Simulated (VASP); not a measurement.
Eu2O3, 5 atoms in the cell. Symmetry: P-3m1, No. 164, trigonal system. Conventional cell: a = 3.788 Å, b = 3.788 Å, c = 5.821 Å, α = 90.00°, β = 90.00°, γ = 120.00°. Eu (site symmetry 3m) is surrounded by 7 O at 2.27 to 2.60 Å. O (site symmetry 3m) is surrounded by 4 Eu at 2.27 to 2.38 Å. O (site symmetry -3m) is surrounded by 6 Eu at 2.60 Å and 6 O at 2.98 Å. Measurements of this composition are mostly on another form, of space group No. 206.

- Program: VASP 6.6.1
- Task: relaxation of cell and atoms
- Functional: PBE
- Dispersion: D3(BJ)
- Potentials or basis: VASP PAW PBE potentials, release 64 (Eu, O)
- Cutoff: 600 eV
- k mesh: 6 × 6 × 4
- Occupations: fermi-dirac, width 0.05 eV
- Spin: collinear spin, ferromagnetic start
- Starting moments: [7.0, 7.0, 0.0, 0.0, 0.0] μB
- Further INCAR settings: ALGO = Normal; EDIFF = 1e-06; IBRION = 2; EDIFFG = -0.01; NSW = 40; ISIF = 3

Potentials or basis: VASP PAW PBE potentials, release 64 (Eu, O).

Launch:

```bash
$ cat potpaw_PBE.64/Eu/POTCAR potpaw_PBE.64/O/POTCAR > POTCAR
$ mpirun -np 1 vasp_std > vasp.out
```

Hardware: 1 thread of Intel(R) Xeon(R) Platinum 8488C (Sapphire Rapids) (shared host).

Q: Estimate the wall time of this run.

A: It took 29 min on 1 thread of Intel(R) Xeon(R) Platinum 8488C (Sapphire Rapids), on a shared host, peak memory 0.33 GiB. Counts: scf iterations 167, k points 24, ion steps 15.
